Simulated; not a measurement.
The system is NbRu3.

```
Ru Nb
1.0
     3.88511    0.00000    0.00000
     0.00000    3.88511    0.00000
     0.00000    0.00000    3.88511
Ru Nb
3 1
Direct
  0.50000 0.00000 0.50000
  0.50000 0.50000 0.00000
  0.00000 0.50000 0.50000
  0.00000 0.00000 0.00000
```

The cell comes from a database or a generator and needn't be the stable form of this composition.

Base run:

- Program: an electronic-structure code
- Functional: PBEsol
- Potentials or basis: all-electron LAPW, inner shells corrected to Dirac's equation
- Cutoff: 241 eV
- Density cutoff: 965 eV
- Basis error allowed: 0.002 eV/atom
- k mesh: 7 × 7 × 7
- Occupations: fermi-dirac, width 0.05 eV
- Spin: no spin polarisation

Its results: pressure -7.3 GPa.

After a change of settings the same cell gave: pressure -1.8 GPa. Which change was it?
A. potentials or basis from all-electron LAPW, inner shells corrected to Dirac's equation to all-electron PAW datasets made for the crystal
B. potentials or basis from all-electron LAPW, inner shells corrected to Dirac's equation to all-electron LAPW, non-relativistic
C. functional from PBEsol to LDA; potentials or basis from all-electron LAPW, inner shells corrected to Dirac's equation to all-electron LAPW, scalar-relativistic
D. potentials or basis from all-electron LAPW, inner shells corrected to Dirac's equation to all-electron LAPW, scalar-relativistic

B.

Caveats: relativity is left out, which matters for the heavier elements (some runs).

Not every run made on this cell is shown here.

Wall times with 4 atoms in the input: PBEsol single point, 9.2 s on 2 threads of Intel Xeon 6975P-C (Granite Rapids); PBEsol band structure (5 runs), 12 to 21 s each on 2 threads of Arm Neoverse V2; LDA band structure, 21 s on 2 threads of Arm Neoverse V2. The times give a sense of scale, and aren't a controlled comparison. The hosts were shared with other jobs. The program was a development build.
